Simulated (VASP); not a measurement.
# H4C in VASP: one cell, several levels of theory, part 2 of 2

VASP 6.6.1, plane waves, PAW.

**3. r2SCAN**

INCAR

```
ENCUT = 520.000000
SIGMA = 0.010000
EDIFF = 1.00e-07
ALGO = Normal
METAGGA = R2SCAN
PREC = Accurate
IBRION = -1
ISIF = 2
ISMEAR = 0
NBANDS = 12
NELM = 120
NSW = 0
LASPH = .TRUE.
LCHARG = .FALSE.
LWAVE = .FALSE.
LREAL = .FALSE.
```

KPOINTS

```
KPOINTS created by Atomic Simulation Environment
0
Gamma
8 8 8
0 0 0
```

KPOINTS_OPT

```
special points
4
Reciprocal
0.0000000000 0.0000000000 0.0000000000 1
0.5000000000 -0.5000000000 0.5000000000 1
0.0000000000 0.0000000000 0.5000000000 1
0.2500000000 0.2500000000 0.2500000000 1
```

POSCAR

```
H  C
 1.0000000000000000
    -2.2526877391000002    2.2526877391000002    2.3788382525000000
     2.2526877391000002   -2.2526877391000002    2.3788382525000000
     2.2526877391000002    2.2526877391000002   -2.3788382525000000
 H   C
   4   1
Cartesian
  1.6237460463661471  1.6237460463661471 -1.7503504994044221
 -1.6237460463661471  1.6237460463661471  1.7503504994044219
  1.6237460463661471 -1.6237460463661471  1.7503504994044221
  0.6289416927338536  0.6289416927338536  0.6284877530955778
  0.0000000000000000  0.0000000000000000 -0.0000000000000000
```

Launch:

```console
$ mpirun -np 1 vasp_std
```

Standard output, without the iteration lines:

```text
POSCAR found type information on POSCAR H C
 POSCAR found :  2 types and       5 ions
 -----------------------------------------------------------------------------
|                                                                             |
|                                                                             |
|     You enforced a specific xc type in the INCAR file but a different       |
|     I HOPE YOU KNOW WHAT YOU ARE DOING!                                     |
|                                                                             |
 -----------------------------------------------------------------------------

 LDA part: xc-table for (None), standard interpolation
 POSCAR, INCAR and KPOINTS ok, starting setup
 FFT: planning ... GRIDC
 FFT: planning ... GRID_SOFT
 FFT: planning ... GRID
 WAVECAR not read
 entering main loop
 Start KPOINTS_OPT (optional k-point list driver)
k-point batch [1-4\4]
```

OSZICAR:

```text
N       E                     dE             d eps       ncg     rms          rms(c)
DAV:   1    -0.211973080559E+00   -0.21197E+00   -0.34405E+03  1416   0.558E+02
DAV:   2    -0.278269042129E+02   -0.27615E+02   -0.26829E+02  1708   0.101E+02
DAV:   3    -0.294049356902E+02   -0.15780E+01   -0.15756E+01  1788   0.228E+01
DAV:   4    -0.294180783866E+02   -0.13143E-01   -0.13141E-01  1640   0.257E+00
DAV:   5    -0.294181822732E+02   -0.10389E-03   -0.10389E-03  1912   0.216E-01    0.825E+00
DAV:   6    -0.252973553197E+02    0.41208E+01   -0.58444E+00  1584   0.105E+01    0.447E+00
DAV:   7    -0.250895882236E+02    0.20777E+00   -0.90116E-01  1608   0.512E+00    0.229E+00
DAV:   8    -0.250324236077E+02    0.57165E-01   -0.48696E-02  1656   0.141E+00    0.146E-01
DAV:   9    -0.250358965654E+02   -0.34730E-02   -0.26011E-03  1556   0.346E-01    0.102E-01
DAV:  10    -0.250375863332E+02   -0.16898E-02   -0.12932E-03  1492   0.257E-01    0.267E-02
DAV:  11    -0.250375927796E+02   -0.64464E-05   -0.59876E-05  1776   0.451E-02    0.109E-02
DAV:  12    -0.250375965455E+02   -0.37658E-05   -0.66695E-06  1540   0.185E-02    0.231E-03
DAV:  13    -0.250375966860E+02   -0.14059E-06   -0.21768E-07  1808   0.362E-03    0.509E-04
DAV:  14    -0.250375967427E+02   -0.56686E-07   -0.43395E-09  1200   0.555E-04
   1 F= -.25037597E+02 E0= -.25037597E+02  d E =-.967124E-14
       N       E                     dE             ncg
DAV:   1     0.749288787159E+03   -0.11247E+04       96
DAV:   2     0.648771058553E+03   -0.10052E+03      116
DAV:   3     0.642420630730E+03   -0.63504E+01      120
DAV:   4     0.642372538998E+03   -0.48092E-01      116
DAV:   5     0.642372186443E+03   -0.35256E-03      116
DAV:   6     0.642372183492E+03   -0.29514E-05      116
DAV:   7     0.642372183470E+03   -0.21451E-07      128
```

OUTCAR, selected sections:

```text
k-points           NKPTS =     59   k-points in BZ     NKDIM =     59   number of bands    NBANDS=     12

   NELECT =       8.0000    total number of electrons

   dimension x,y,z NGX =    30 NGY =   30 NGZ =   30
   dimension x,y,z NGXF=    60 NGYF=   60 NGZF=   60

  energy-cutoff  :      520.00
  volume of cell :       48.29
      direct lattice vectors                 reciprocal lattice vectors
    -2.252687739  2.252687739  2.378838253     0.000000000  0.221957083  0.210186632
     2.252687739 -2.252687739  2.378838253     0.221957083  0.000000000  0.210186632
     2.252687739  2.252687739 -2.378838253     0.221957083  0.221957083  0.000000000

 k-points in reciprocal lattice and weights: KPOINTS created by Atomic Simulation Env
   0.00000000  0.00000000  0.00000000       0.002
   0.12500000  0.00000000 -0.00000000       0.016
   0.25000000  0.00000000 -0.00000000       0.016
   0.37500000  0.00000000  0.00000000       0.016
   0.50000000  0.00000000 -0.00000000       0.008
   0.12500000  0.12500000 -0.00000000       0.016
   0.25000000  0.12500000 -0.00000000       0.031
   0.37500000  0.12500000  0.00000000       0.031
[... 51 more k-points ...]

 E-fermi :  -6.5842

 k-point     1 :       0.0000    0.0000    0.0000
  band No.  band energies     occupation
      1     -15.8244      2.00000
      2      -6.6630      2.00000
      3      -6.6630      2.00000
      4      -6.6299      2.00000
      5       1.8272      0.00000
      6       6.6285      0.00000
      7       6.6285      0.00000
      8       6.9971      0.00000
      9      11.3083      0.00000
     10      12.0516      0.00000
     11      12.0722      0.00000
     12      12.5336      0.00000

 k-point     2 :       0.1250    0.0000   -0.0000
  band No.  band energies     occupation
      1     -15.7681      2.00000
      2      -6.8603      2.00000
      3      -6.7272      2.00000
      4      -6.6466      2.00000
      5       2.1500      0.00000
      6       6.4980      0.00000
      7       6.5091      0.00000
      8       7.2229      0.00000
      9      10.1866      0.00000
     10      11.1306      0.00000
     11      13.2206      0.00000
     12      13.5220      0.00000

 k-point     3 :       0.2500    0.0000   -0.0000
  band No.  band energies     occupation
      1     -15.6258      2.00000
      2      -7.3428      2.00000
      3      -6.8746      2.00000
      4      -6.6545      2.00000
      5       2.9053      0.00000
      6       5.9846      0.00000
      7       6.1232      0.00000
      8       8.2580      0.00000
      9       9.8523      0.00000
     10      10.6959      0.00000
     11      14.1242      0.00000
     12      14.9322      0.00000

 k-point     4 :       0.3750    0.0000    0.0000
  band No.  band energies     occupation
      1     -15.4734      2.00000
      2      -7.7989      2.00000
      3      -7.0143      2.00000
      4      -6.6621      2.00000
      5       3.5609      0.00000
      6       5.5600      0.00000
      7       5.8970      0.00000
      8       9.7719      0.00000
      9      10.2386      0.00000
     10      10.7639      0.00000
     11      12.5081      0.00000
     12      13.9856      0.00000

 k-point     5 :       0.5000    0.0000   -0.0000
  band No.  band energies     occupation
      1     -15.4067      2.00000
      2      -7.9827      2.00000
      3      -7.0701      2.00000
      4      -6.6652      2.00000
      5       3.7463      0.00000
      6       5.4049      0.00000
      7       5.9655      0.00000
      8      10.4448      0.00000
      9      10.9051      0.00000
     10      11.1668      0.00000
     11      11.4642      0.00000
     12      13.3128      0.00000

 k-point     6 :       0.1250    0.1250   -0.0000
  band No.  band energies     occupation
      1     -15.6707      2.00000
      2      -7.1787      2.00000
      3      -6.8148      2.00000
      4      -6.6909      2.00000
      5       2.6921      0.00000
      6       6.1698      0.00000
      7       6.2067      0.00000
      8       7.9892      0.00000
      9       9.4842      0.00000
     10      11.4796      0.00000
     11      13.3907      0.00000
     12      14.1720      0.00000

 k-point     7 :       0.2500    0.1250   -0.0000
  band No.  band energies     occupation
      1     -15.5221      2.00000
      2      -7.5921      2.00000
      3      -6.9981      2.00000
      4      -6.7179      2.00000
      5       3.4843      0.00000
      6       5.7263      0.00000
      7       5.8289      0.00000
      8       9.2120      0.00000
      9       9.5787      0.00000
     10      11.6660      0.00000
     11      12.4827      0.00000
     12      14.9196      0.00000

 k-point     8 :       0.3750    0.1250    0.0000
  band No.  band energies     occupation
      1     -15.4081      2.00000
      2      -7.8795      2.00000
      3      -7.1304      2.00000
      4      -6.7339      2.00000
      5       3.9621      0.00000
      6       5.4424      0.00000
      7       5.8096      0.00000
      8       9.7929      0.00000
      9      10.4926      0.00000
     10      11.5710      0.00000
     11      11.9801      0.00000
     12      13.5799      0.00000

 k-point     9 :       0.5000    0.1250   -0.0000
  band No.  band energies     occupation
      1     -15.4049      2.00000
      2      -7.8872      2.00000
      3      -7.1262      2.00000
      4      -6.7415      2.00000
      5       3.9693      0.00000
      6       5.4222      0.00000
      7       5.8087      0.00000
      8       9.7118      0.00000
      9      10.4152      0.00000
     10      11.6767      0.00000
     11      12.1772      0.00000
     12      13.5229      0.00000

 k-point    10 :      -0.3750    0.1250    0.0000
  band No.  band energies     occupation
      1     -15.5146      2.00000
      2      -7.6095      2.00000
      3      -6.9879      2.00000
      4      -6.7376      2.00000
      5       3.5184      0.00000
      6       5.7053      0.00000
      7       5.7559      0.00000
      8       9.1258      0.00000
      9       9.4569      0.00000
     10      11.7430      0.00000
     11      13.0380      0.00000
     12      14.7727      0.00000

 k-point    11 :      -0.2500    0.1250    0.0000
  band No.  band energies     occupation
      1     -15.6638      2.00000
      2      -7.1938      2.00000
      3      -6.8002      2.00000
      4      -6.7178      2.00000
      5       2.7309      0.00000
      6       5.9907      0.00000
      7       6.2585      0.00000
      8       7.8595      0.00000
      9       9.6309      0.00000
     10      11.3269      0.00000
     11      13.5306      0.00000
     12      15.0577      0.00000

 k-point    12 :      -0.1250    0.1250    0.0000
  band No.  band energies     occupation
      1     -15.7654      2.00000
      2      -6.8691      2.00000
      3      -6.7046      2.00000
      4      -6.6720      2.00000
      5       2.1658      0.00000
      6       6.2894      0.00000
      7       6.7867      0.00000
      8       7.0227      0.00000
      9      10.6084      0.00000
     10      10.8287      0.00000
     11      12.8313      0.00000
     12      13.6101      0.00000

 k-point    13 :       0.2500    0.2500   -0.0000
  band No.  band energies     occupation
      1     -15.4095      2.00000
      2      -7.7342      2.00000
      3      -7.2450      2.00000
      4      -6.7901      2.00000
      5       4.2376      0.00000
      6       5.5293      0.00000
      7       5.5341      0.00000
      8       9.7651      0.00000
      9       9.8313      0.00000
     10      11.4393      0.00000
     11      12.8826      0.00000
     12      13.9689      0.00000

 k-point    14 :       0.3750    0.2500   -0.0000
  band No.  band energies     occupation
      1     -15.3568      2.00000
      2      -7.7544      2.00000
      3      -7.3995      2.00000
      4      -6.8233      2.00000
      5       4.5223      0.00000
      6       5.3633      0.00000
      7       5.6368      0.00000
      8       9.5943      0.00000
      9      10.3119      0.00000
     10      10.8920      0.00000
     11      13.5608      0.00000
     12      13.9416      0.00000

 k-point    15 :       0.5000    0.2500   -0.0000
  band No.  band energies     occupation
      1     -15.3987      2.00000
      2      -7.7452      2.00000
      3      -7.2381      2.00000
      4      -6.8238      2.00000
      5       4.2098      0.00000
      6       5.3763      0.00000
      7       5.6403      0.00000
      8       9.6178      0.00000
      9       9.7868      0.00000
     10      11.7244      0.00000
     11      13.1623      0.00000
     12      13.9854      0.00000

[... the tables of k-points 16 to 59 left out ...]

  Total        0.0097841      0.0097841      0.0243837      0.0000000     -0.0000000      0.0000000
  in kB        0.3246419      0.3246419      0.8090642      0.0000000     -0.0000000      0.0000000
  external PRESSURE =       0.4861160 kB  Pullay stress =       0.0000000 kB

 POSITION                                       TOTAL-FORCE (eV/Angst)
 -----------------------------------------------------------------------------------
      1.62375      1.62375      3.00733        -0.014349     -0.014349      0.014092
     -1.62375      1.62375      1.75035         0.014349     -0.014349     -0.014092
      1.62375     -1.62375      1.75035        -0.014349      0.014349     -0.014092
      0.62894      0.62894      0.62849         0.014349      0.014349      0.014092
      0.00000      0.00000      0.00000         0.000000     -0.000000     -0.000000
 -----------------------------------------------------------------------------------
    total drift:                               -0.000000     -0.000000     -0.000001

  FREE ENERGIE OF THE ION-ELECTRON SYSTEM (eV)
  ---------------------------------------------------
  free  energy   TOTEN  =       -25.0375967427 eV

  energy  without entropy=      -25.0375967427  energy(sigma->0) =      -25.03759674
```

Hardware: 1 MPI rank of Intel Xeon Platinum 8488C, shared host.

The levels at the points of KPOINTS_OPT are read from vasprun.xml.

Band energies at the special points (eV, zero at the top of v, the last band that the electrons fill by count):

| point | v−1 | v | c | c+1 |
| --- | --- | --- | --- | --- |
| Γ | -0.03 | 0.00 | 8.46 | 13.26 |
| H | -0.91 | -0.91 | 11.27 | 11.59 |
| N | -0.48 | -0.10 | 10.30 | 11.64 |
| P | -0.74 | -0.69 | 11.66 | 11.93 |

The r2SCAN gap is 8.46 eV, direct at Γ. The pressure is 0.05 GPa, and the largest force is 0.025 eV/Å, on atom 1 (H).

**4. What came out**

This closing draws on all 2 parts.

```
 level  gap (eV)  pressure (GPa)  largest force (eV/Å)  unnamed: gap (eV)  unnamed: pressure (GPa)  unnamed: force (eV/Å)
   PBE      7.86            1.52                 0.211              7.86                    1.63                 0.189
r2SCAN      8.46            0.05                 0.025              8.44                   -0.03                 0.037
```

What this shows: The gap spans 7.86 eV (PBE) to 8.46 eV (r2SCAN). At this one volume the pressure spans 0.0 GPa (r2SCAN) to 1.5 GPa (PBE): PBE wants the largest cell and r2SCAN the smallest. Forces up to 0.21 eV/Å (PBE) show atoms off their equilibrium places at that level; the least is 0.025 eV/Å (r2SCAN). The two programs agree on the gap within 0.03 eV, far less than the spread between functionals. The two codes have different PAW datasets and cutoffs.

Wall time of the runs with 5 atoms in the input: PBE single point, 26 s; r2SCAN single point, 88 s. They ran on one MPI rank of Intel Xeon Platinum 8488C. The times give a sense of scale, and aren't a controlled comparison. The machines were shared with other jobs.
